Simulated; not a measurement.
## How much do the gradients of Al5C3N depend on the method?

Cell: a Materials Project structure (computed, not necessarily an observed phase), taken as it stands.

```cif
data_Al5C3N
_symmetry_space_group_name_H-M 'P6_3mc'
_symmetry_Int_Tables_number 186
_cell_length_a 3.3087
_cell_length_b 3.3087
_cell_length_c 21.8276
_cell_angle_alpha 90.000
_cell_angle_beta 90.000
_cell_angle_gamma 120.000
loop_
_atom_site_label
_atom_site_type_symbol
_atom_site_symmetry_multiplicity
_atom_site_Wyckoff_symbol
_atom_site_fract_x
_atom_site_fract_y
_atom_site_fract_z
Al1 Al 2 a 0.0000 0.0000 0.6590
Al2 Al 2 b 0.3333 0.6667 0.0447
Al3 Al 2 b 0.3333 0.6667 0.2624
Al4 Al 2 b 0.6667 0.3333 0.9528
Al6 Al 2 a 0.0000 0.0000 0.8475
C11 C 2 a 0.0000 0.0000 0.2489
C12 C 2 b 0.3333 0.6667 0.3658
C14 C 2 a 0.0000 0.0000 0.5023
N N 2 b 0.3333 0.6667 0.1297
```

One atom of each set is listed.

First run. Method: Kohn–Sham DFT, PBE, plane waves and PAW, scalar-relativistic, 420 eV cutoff, Γ-centred 10×10×2 k-points, Fermi–Dirac smearing 0.02 eV.

```json
{"site": "Al1", "V_zz (10²¹ V/m²)": "-2.14", "η": "0.00"}
{"site": "Al2", "V_zz (10²¹ V/m²)": "-3.29", "η": "0.00"}
{"site": "Al3", "V_zz (10²¹ V/m²)": "6.34", "η": "0.00"}
{"site": "Al4", "V_zz (10²¹ V/m²)": "-4.59", "η": "0.00"}
{"site": "Al6", "V_zz (10²¹ V/m²)": "4.11", "η": "0.00"}
{"site": "C11", "V_zz (10²¹ V/m²)": "1.24", "η": "0.00"}
{"site": "C12", "V_zz (10²¹ V/m²)": "1.45", "η": "0.00"}
{"site": "C14", "V_zz (10²¹ V/m²)": "-0.45", "η": "0.00"}
{"site": "N", "V_zz (10²¹ V/m²)": "-0.91", "η": "0.00"}
```

Second run. The same atoms and settings, except that the functional is r2SCAN and the cutoff is 500 eV.

Task: Given the first result, estimate the second.

Result: 

| site | V_zz | η | change of V_zz |
| --- | --- | --- | --- |
| Al1 | -2.14 | 0.00 | 0.00 |
| Al2 | -3.27 | 0.00 | +0.02 |
| Al3 | 6.31 | 0.00 | -0.03 |
| Al4 | -4.66 | 0.00 | -0.07 |
| Al6 | 4.07 | 0.00 | -0.04 |
| C11 | 1.27 | 0.00 | +0.03 |
| C12 | 1.47 | 0.00 | +0.02 |
| C14 | -0.51 | 0.00 | -0.06 |
| N | -1.01 | 0.00 | -0.10 |

The largest change of V_zz is on N, from -0.91 to -1.01. In per cent, |V_zz| changes by -1 to +1 on Al, +1 to +3 on C, +11 on N (all sites that start above 0.5).

For the first run: With a gap of 0.8 eV on this mesh, small gradients can still move by 0.1 × 10²¹ V/m² or more as the k-mesh gets denser.
For the second run: With these PAW files V_zz is typically within 2 to 3 % of all-electron values, but misses above 10 % occur on Al.

Time and hardware: of two timed runs behind this (inputs of 18 atoms), the shorter took 36 s of wall time and the longer 73 s, on one thread of Arm Neoverse V1. Launch command: `dft run input.yaml --threads 1 --pin off --max-ram 2560MiB --backend cpu --events-out ev --progress --plain --runs-dir out`. The hosts were shared, so the times are rough. The program was a development build.
